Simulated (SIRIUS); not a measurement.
Input of a SIRIUS 7.12.0 run:

The input sirius.json:

```json
{
  "control": {
    "processing_unit": "cpu",
    "verbosity": 2,
    "num_bands_to_print": 35,
    "print_forces": true,
    "print_stress": true
  },
  "parameters": {
    "electronic_structure_method": "pseudopotential",
    "xc_functionals": ["XC_GGA_X_PBE", "XC_GGA_C_PBE"],
    "gk_cutoff": 9.6,
    "pw_cutoff": 19.2,
    "ngridk": [10, 10, 5],
    "shiftk": [0, 0, 0],
    "smearing": "fermi_dirac",
    "smearing_width": 0.0018374661,
    "num_bands": 35,
    "num_mag_dims": 0,
    "num_dft_iter": 100,
    "energy_tol": 1e-08,
    "density_tol": 1e-06
  },
  "iterative_solver": {
    "type": "davidson",
    "min_tolerance": 1e-10
  },
  "mixer": {
    "type": "anderson",
    "beta": 0.7,
    "max_history": 8
  },
  "settings": {
    "tol_ne": 1e-10,
    "pseudo_grid_cutoff": 6.5
  },
  "unit_cell": {
    "lattice_vectors": [
      [4.430746358104, -3.237856741934, 0.0],
      [4.430746358104, 3.237856741934, 0.0],
      [-1.626212046682, 0.0, 9.560949127168]
    ],
    "atom_coordinate_units": "lattice",
    "atom_types": ["Cu", "O"],
    "atom_files": {
      "O": "O.json",
      "Cu": "Cu.json"
    },
    "atoms": {
      "Cu": [
        [0.505702, -0.009996, 0.495236],
        [0.011543, 0.501015, -0.002723]
      ],
      "O": [
        [0.400118, 0.577525, 0.760988],
        [0.576347, 0.414077, 0.25814]
      ]
    }
  }
}
```

Potentials or basis: PseudoDojo 0.4.1 PBE standard (scalar relativistic).

Run with:

```bash
$ upf_to_json O.upf
$ upf_to_json Cu.upf
$ OMP_NUM_THREADS=4 sirius.scf --input=sirius.json --output=out.json --task=0
```

(1) What does it give for the pressure?

(2) Estimate the largest force.

Answers

(1) 6.3 GPa.

(2) 1.592 eV/Å.

Caveat: the run has no spin polarisation.

The PBE single point behind this (4 atoms in its input) needed 4.6 min on 4 threads of AMD EPYC 7R43 (Zen 3). The host was shared, so the time is rough.
